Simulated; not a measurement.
The system is CsMg3.

```
CELL_PARAMETERS angstrom
3.75260 0.00000 0.00000
0.00000 4.90076 0.00000
0.00000 0.00000 8.43452
ATOMIC_POSITIONS crystal
Cs 0.50000 0.00000 0.13759
Mg 0.50000 0.50000 0.74904
Mg 0.00000 0.50000 0.44918
Mg 0.00000 0.00000 0.66419
```

The cell comes from a database or a generator and needn't be the stable form of this composition.

* Program: an electronic-structure code
* Task: relaxation of cell and atoms
* Functional: BLYP
* Potentials or basis: built-in PAW
* Cutoff: 420 eV (not typed: the program's choice for these potentials)
* k mesh: 5 × 5 × 3
* Occupations: fermi-dirac, width 0.05 eV
* Spin: no spin polarisation

At the start: volume 38.78 Å³/atom.

Question: How do energy, volume and symmetry change on relaxing?

Answer: It ends after 8 steps and the volume is 42.00 Å³/atom (+8.3 %); space group Pmm2 (No. 25, to 0.05 Å).

Step by step:
```
step  energy change (eV)  largest force (eV/Å)  volume (Å³)
   1              0.0000                0.0973       155.12
   2             -0.0278                0.0763       159.19
   3             -0.0486                0.0245       166.73
   4             -0.0494                0.0240       168.08
   5             -0.0500                0.0094       168.18
   6             -0.0501                0.0045       168.22
   7             -0.0502                0.0014       168.00
   8             -0.0505                0.0014       168.00
```

Final structure:
```cif
data_structure
_symmetry_space_group_name_H-M 'P 1'
_symmetry_Int_Tables_number 1
_cell_length_a 3.8359
_cell_length_b 5.1624
_cell_length_c 8.4839
_cell_angle_alpha 90.000
_cell_angle_beta 90.000
_cell_angle_gamma 90.000
_cell_volume 168.00
loop_
_atom_site_label
_atom_site_type_symbol
_atom_site_fract_x
_atom_site_fract_y
_atom_site_fract_z
_atom_site_occupancy
Cs1 Cs 0.50000 0.00000 0.13922 1
Mg1 Mg 0.50000 0.50000 0.73908 1
Mg2 Mg 0.00000 0.50000 0.45450 1
Mg3 Mg 0.00000 0.00000 0.66721 1
```

Caveat: the plane-wave basis is chosen anew once the cell has moved, so the energies of steps on either side of that aren't comparable; the PAW data sets come from PBE, with cores solved anew for the run's functional, which leaves a small shift of forces and pressure.

The BLYP cell relaxation behind this (4 atoms in its input) took 25 s of wall time on 2 threads of Arm Neoverse V2, with a peak memory of 0.4 GiB. The command was `dft run input.yaml --threads 2 --pin off --max-ram 5632MiB --backend cpu --events-out ev --progress --plain --runs-dir out`. The host was shared, so the time is rough. The program was a development build.
